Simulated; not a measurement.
ZrSe2: Electric field gradients

The cell is a computed structure from the Materials Project (it need not be an observed phase).

```
CELL_PARAMETERS angstrom
3.81115 0.00000 0.00000
-1.90558 3.30055 0.00000
0.00000 0.00000 6.39991
ATOMIC_POSITIONS crystal
Zr 0.00000 0.00000 0.00000
Se 0.66667 0.33333 0.75588
Se 0.33333 0.66667 0.24412
```

Atom numbers follow the list; atoms alike are taken as one site, whose name carries the number of the first.

Computed with an electronic-structure code: DFT, PBE, plane waves and PAW, scalar-relativistic, 420 eV cutoff, Γ-centred 10×10×5 k-points, Fermi–Dirac smearing 0.01 eV.

V_zz is the principal component of the electric field gradient with the largest magnitude, η = (V_xx − V_yy)/V_zz and C_Q = eQV_zz/h. Directions are in the Cartesian axes of the cell vectors above, for the atom listed; none is given where the gradient is under 0.02 or η is above 0.95.

**Question.** What field gradients does the calculation give at each kind of site?

**Answer.** 

```tsv
site	first atom	first shell	V_zz (10²¹ V/m²)	η	direction of V_zz (x, y, z)
Zr	1	6 Se at 2.70 Å	-2.30	0.00	0.00 0.00 1.00
Se	2	3 Zr at 2.70 Å	-0.58	0.00	0.00 0.00 1.00
```

An axis of threefold or higher order runs through Zr and Se, so V_zz lies along it and η is zero.

Without spin–orbit coupling (the program notes it for Zr) the gradients can shift by some per cent, and by up to a factor of two, as the program warns. With a gap of 0.5 eV on this mesh, small gradients can still move by 0.1 × 10²¹ V/m² or more as the k-mesh gets denser.

Run time: the run behind this (3 atoms in its input) took 9.7 s of wall time on one thread of Arm Neoverse V2, with a peak memory of 0.46 GiB. Launch command: `dft run input.yaml --threads 1 --pin off --max-ram 3072MiB --backend cpu --events-out ev --progress --plain --runs-dir out`. The host was shared, so the time is rough. The program was a development build.
